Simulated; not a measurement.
Input and command of a calculation (plane waves; scalar-relativistic PAW potentials unless the input names others):

```yaml
crystal:
  lattice:
    - [4.1098657896, 0.0106939797, 0.0264237633]
    - [0.0106939797, 4.1728193489, -0.0153633116]
    - [0.0184300944, -0.0107156305, 2.8455275615]
  atoms:
    - { symbol: Al, position: [0.5003175165, -0.0048736671, 0.5037596497] }
    - { symbol: Al, position: [0.0010296529, 0.4997591673, 0.496826893] }
    - { symbol: Cu, position: [-0.0013471694, 0.0051144998, -0.0005865427] }
basis:
  ecutwfc: 500
kpoints:
  mp_grid: { grid: [1, 1, 1] }
hamiltonian:
  xc: r2scan
scf:
  occupations: { method: gaussian, width: 0.15 }
  max_iter: 60
output:
  forces: true
  eigenvalues: true
  stress: true
```

```bash
dft run input.yaml --threads 2 --pin off --max-ram 5120MiB --backend cpu --events-out ev --progress --plain --runs-dir out
```

Abridged log:
```
Pseudopotentials: kind: paw
Pseudopotential: Al, paw, valence charge 3, recommended cutoff 500 eV (meta_gga)
Pseudopotential: Cu, paw, valence charge 19, recommended cutoff 500 eV (meta_gga)
Functional definition: r2SCAN
Crystal: 3 atoms, lattice volume = 48.797 Å³
Basis set: ecut = 500 eV, 1221 PW (Γ), exchange–correlation on 120×128×96 points (64 copies of the dense FFT grid, shifted against one another)
Bands: 17, of which v1, the nominal top of the filled ones, is band 13 counted from 1 (12 counted from 0)
Symmetry: 1 space group operations
Space group: P1 (ITA 1), of the structure as read, at distance tolerance 3.7e-5 Å
k-points: 1
Initial density: superposition of atomic densities (neutral atoms: chi_scale 0, normalization atom), corrected by the library's trained network
Initial wavefunctions: pseudopotential atomic-orbital guess
Functional: x = r2scan, c = r2scan; τ floored in thin density (d = 2e-4 eV/Å³)
SCF iter   1: F=—  HF=-7713.726126 eV  |F-HF|=—  |Δ(HF+E_count)|=         —  Δρ=2.32e-2  dr2=2.41e-1  dr2_τ=1.35e-2  ethr=1.77e-3  ⟨swp⟩=5.0  Hψ=81  notcnv=0
SCF iter   2: F=—  HF=-7713.847004 eV  |F-HF|=—  |Δ(HF+E_count)|=   1.21e-1  Δρ=1.29e-2  dr2=6.72e-2  dr2_τ=8.26e-4  ethr=9.62e-4  ⟨swp⟩=3.0  Hψ=38  notcnv=0
SCF iter   3: F=—  HF=-7713.950046 eV  |F-HF|=—  |Δ(HF+E_count)|=   1.03e-1  Δρ=3.32e-2  dr2=3.71e-1  dr2_τ=1.46e-3  ethr=2.69e-4  ⟨swp⟩=2.0  Hψ=33  notcnv=0  recentre
SCF iter   4: F=—  HF=-7713.878069 eV  |F-HF|=—  |Δ(HF+E_count)|=   7.20e-2  Δρ=1.59e-3  dr2=1.21e-3  dr2_τ=5.90e-5  ethr=2.69e-4  ⟨swp⟩=2.0  Hψ=40  notcnv=0
SCF iter   5: F=—  HF=-7713.878703 eV  |F-HF|=—  |Δ(HF+E_count)|=   6.34e-4  Δρ=6.80e-4  dr2=1.63e-4  dr2_τ=6.38e-7  ethr=4.83e-6  ⟨swp⟩=2.0  Hψ=26  notcnv=0
SCF iter   6: F=—  HF=-7713.878695 eV  |F-HF|=—  |Δ(HF+E_count)|=   7.95e-6  Δρ=5.18e-5  dr2=1.76e-6  dr2_τ=3.35e-8  ethr=6.53e-7  ⟨swp⟩=3.0  Hψ=28  notcnv=0
SCF iter   7: F=—  HF=-7713.878708 eV  |F-HF|=—  |Δ(HF+E_count)|=   1.23e-5  Δρ=2.39e-5  dr2=1.44e-7  dr2_τ=4.89e-9  ethr=7.04e-9  ⟨swp⟩=2.0  Hψ=25  notcnv=0
SCF iter   8: F=-7713.878708 eV  HF=-7713.878708 eV  |F-HF|=9.17e-9  |Δ(HF+E_count)|=   1.50e-7  Δρ=6.88e-6  dr2=1.27e-8  dr2_τ=1.38e-10  ethr=4.00e-10  ⟨swp⟩=9.0  Hψ=81  notcnv=0
SCF 1 converged in 8 iterations: F = -7713.878708 eV  dr2 = 1.27e-8
SCF converged after 8 iterations
Free energy (F): -7713.878708 eV
Harris-Foulkes:  -7713.878708 eV  (|F-HF|=9.17e-9)
Internal energy: -7713.794079 eV  (E = F + TS)
E sigma→0 (E₀):  -7713.836394 eV
Entropy (-TS):   -0.084628 eV (-28.209 meV/atom)
Fermi energy:    9.140022 eV
--- Forces (eV/Å), atoms counted from 1 ---
  atom   1  Al    -0.02782722     0.11690723    -0.04772260
  atom   2  Al    -0.02266145     0.02483645     0.02516706
  atom   3  Cu     0.05049136    -0.14175772     0.02255865
--- Stress (GPa, compression-positive) ---
       40.190212      -0.874735      -1.429550
       -0.874735      51.864134       0.854890
       -1.429549       0.854890    -100.165250
  P = ⅓ Tr σ = -2.7036 GPa (-27.036 kbar)
```

Question: Find the fault.

Answer: The fault is one k-point for a small cell (kpoints.mp_grid.grid: [8, 8, 12] → [1, 1, 1], the first being the value of the sound run). Setting it back cures it. The run converged all the same, with an energy at zero smearing 556 meV/atom below the reference's, pressure -2.70 GPa, largest force 0.152 eV/Å, no gap on the mesh, so convergence alone doesn't show that an input is right. A reference run from the same start on usual settings converged with pressure -2.07 GPa, largest force 0.138 eV/Å, no gap on the mesh.

The run took 0.97 s on 2 threads of Intel(R) Xeon(R) 6975P-C (Granite Rapids), with other jobs on the host, peak memory 0.39 GiB.